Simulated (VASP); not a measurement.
VH2: single point with PBE

VH2:

```xyz
3
Lattice="0.0000 2.1355 2.1355 2.1355 0.0000 2.1355 2.1355 2.1355 0.0000" Properties=species:S:1:pos:R:3 pbc="T T T"
V     0.0000    0.0000    0.0000
H     3.2032    3.2032    3.2032
H     1.0677    1.0677    1.0677
```

```json
{
  "Program": "VASP 6.6.1",
  "Task": "single point",
  "Functional": "PBE",
  "Potentials or basis": "VASP PAW PBE potentials, release 64 (V_sv, H)",
  "Cutoff": "520 eV",
  "k mesh": "11 × 11 × 11",
  "Occupations": "gaussian, width 0.02 eV",
  "Spin": "collinear spin, ferromagnetic start",
  "Starting moments": "[2.0, 0.0, 0.0] μB"
}
```

| Item | Value |
| --- | --- |
| Pressure | -6.9 GPa |
| Band gap on the k mesh | none (metal or under the smearing width) |
| Net moment | -0.11 μB per cell |
| Site moments | V -0.10; H +0.00 μB |
| Valence electrons inside the program's atomic spheres | V 11.57; H 0.60 |

Levels at points of the mesh, in eV from the Fermi level:
Spin up:
| k point | band 4 | band 5 | band 6 | band 7 | band 8 | band 9 | band 10 | band 11 |
| --- | --- | --- | --- | --- | --- | --- | --- | --- |
| (0.00, 0.00, 0.00) | -38.26 | -11.33 | -0.93 | -0.93 | -0.93 | 0.77 | 0.77 | 1.02 |
Spin down:
```tsv
k point	band 4	band 5	band 6	band 7	band 8	band 9	band 10	band 11	band 12	band 13
(0.00, 0.00, 0.00)	-38.36	-11.35	-0.98	-0.98	-0.98	0.62	0.62	1.03	15.62	17.07
```

Run time: 46 s on 1 thread of Intel(R) Xeon(R) 6975P-C (Granite Rapids), with other jobs on the host, peak memory 0.17 GiB.
